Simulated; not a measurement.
Computed with an electronic-structure code, DFT PBE, scalar-relativistic, plane waves, PAW.

Structure of RbNO3:

```xyz
5
Lattice="2.8581 1.6501 3.3905 -2.8581 1.6501 3.3905 0.0000 -3.3002 3.3905" Properties=species:S:1:pos:R:3 pbc="T T T"
Rb    0.0000    0.0000    5.2349
N     0.0000    0.0000    9.8035
O    -1.7625    1.0176    3.0127
O     1.7625    1.0176    3.0127
O     0.0000   -2.0352    3.0127
```

Cutoff 420 eV; k points 6×6×6 on the computed 5-atom cell (Γ-centred); Gaussian smearing, width 0.02 eV; no spin polarisation.

Levels along Γ–T–H2 | H0–L–Γ–S0 | S2–F–Γ, in eV from a zero inside the gap, sorted by energy at each point. Points in fractions of the primitive reciprocal vectors: Γ (0.000 0.000 0.000), T (0.500 0.500 0.500), H2 (0.675 0.325 0.500), H0 (0.500 -0.325 0.325), L (0.500 0.000 0.000), S0 (0.412 -0.412 0.000), S2 (0.588 0.000 0.412), F (0.500 0.000 0.500).
```csv
point,"k (1/Å, with 2π)",band 13,band 14,band 15,band 16,band 17,band 18,band 19
Γ,0.000,-3.42,-3.36,-3.36,-1.62,2.03,3.13,6.40
-,0.463,-3.52,-3.18,-3.18,-1.59,1.68,4.52,5.96
T,0.927,-3.52,-3.10,-3.10,-1.56,1.56,5.46,6.58
-,1.119,-3.52,-3.13,-3.10,-1.59,1.63,5.53,6.52
H2,1.312,-3.51,-3.20,-3.12,-1.68,1.78,5.59,6.35
H0,1.312,-3.51,-3.20,-3.12,-1.68,1.78,5.59,6.35
-,1.669,-3.52,-3.29,-3.16,-1.80,1.98,5.24,5.97
L,2.026,-3.56,-3.26,-3.19,-1.81,1.98,4.98,5.67
-,2.379,-3.51,-3.29,-3.28,-1.72,1.99,3.87,6.19
Γ,2.732,-3.42,-3.36,-3.36,-1.62,2.03,3.13,6.40
-,3.185,-3.47,-3.31,-3.25,-1.77,2.03,4.19,6.26
S0,3.638,-3.51,-3.30,-3.12,-1.76,1.94,5.28,6.34
S2,3.638,-3.51,-3.30,-3.12,-1.76,1.94,5.28,6.34
-,3.734,-3.49,-3.32,-3.11,-1.74,1.92,5.31,6.21
F,3.831,-3.47,-3.33,-3.11,-1.73,1.92,5.32,6.16
-,4.274,-3.45,-3.32,-3.23,-1.69,1.91,4.27,5.91
Γ,4.716,-3.42,-3.36,-3.36,-1.62,2.03,3.13,6.40
```

Cost: 1 run of about 0.54 core-minutes, on AMD EPYC 9R45 (Zen 5) (shared hosts).